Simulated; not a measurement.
## NaNiO2 under changes of volume

One of the cells (9.977 Å³/atom); the others are scaled copies at fixed shape and fractional positions:

```
Ni Na O
1.0
     2.66500   -1.43000    0.00000
     2.66500    1.43000    0.00000
    -1.95766    0.00000    5.23600
Ni Na O
1 1 2
Direct
  0.00000 0.00000 0.00000
  0.50000 0.50000 0.50000
  0.72200 0.72200 0.20500
  0.27800 0.27800 0.79500
```

| Quantity | Value |
| --- | --- |
| Program | unnamed code |
| Functional | r2SCAN |
| Potentials or basis | all-electron LAPW, scalar-relativistic |
| Cutoff | 404 eV (chosen from the basis error) |
| Basis error allowed | 0.002 eV/atom |
| k mesh | 11 × 11 × 5 |
| Occupations | fermi-dirac, width 0.05 eV |
| Spin | collinear spin, ferromagnetic start |
| Starting moments | [1.0, 0.0, 0.0, 0.0] μB |

```tsv
volume (Å³/atom)	energy over the lowest point (meV/atom)	pressure (GPa)	largest force (eV/Å)
9.378	?	?	?
9.578	0.00	-0.3	0.871
9.778	2.43	-3.5	0.995
9.977	8.72	-6.4	1.107
10.177	18.38	-9.0	1.207
10.376	31.05	-11.3	1.296
10.576	46.37	-13.3	1.376
```

Task: What does the run at 9.378 Å³/atom give?

Result: Energy over the lowest point 1.87 meV/atom; pressure 3.4 GPa; largest force 0.734 eV/Å.

Worked out: A Birch-Murnaghan fit of order 3 (a polynomial in V^(-2/3)) to the other rows has its minimum at 9.56 Å³/atom, just outside them, with B0 = V·E''(V) = 170 GPa and B' = 5.0 at fixed shape and positions, which overstates the stiffness. It gives 1.95 meV/atom at 9.378 Å³/atom, against the run's 1.87, and -dE/dV = 3.5 GPa, against 3.4.

Energies are extrapolated to zero smearing.

Caveats: a cell with one magnetic atom can't hold antiferromagnetic order, which such compounds often take; forces of over 1 eV/Å show positions far from the minimum, so gaps and moduli don't describe the material at rest (some runs).

Time and hardware: 7 timed runs behind this (r2SCAN single point; inputs of 4 atoms) took 80 to 86 s of wall time each (median 83 s), on 4 threads of Arm Neoverse V1. Launch command: `dft run input.yaml --threads 4 --pin off --max-ram 12288MiB --backend cpu --events-out ev --progress --plain --runs-dir out`. The hosts were shared with other jobs. The program was a development build.
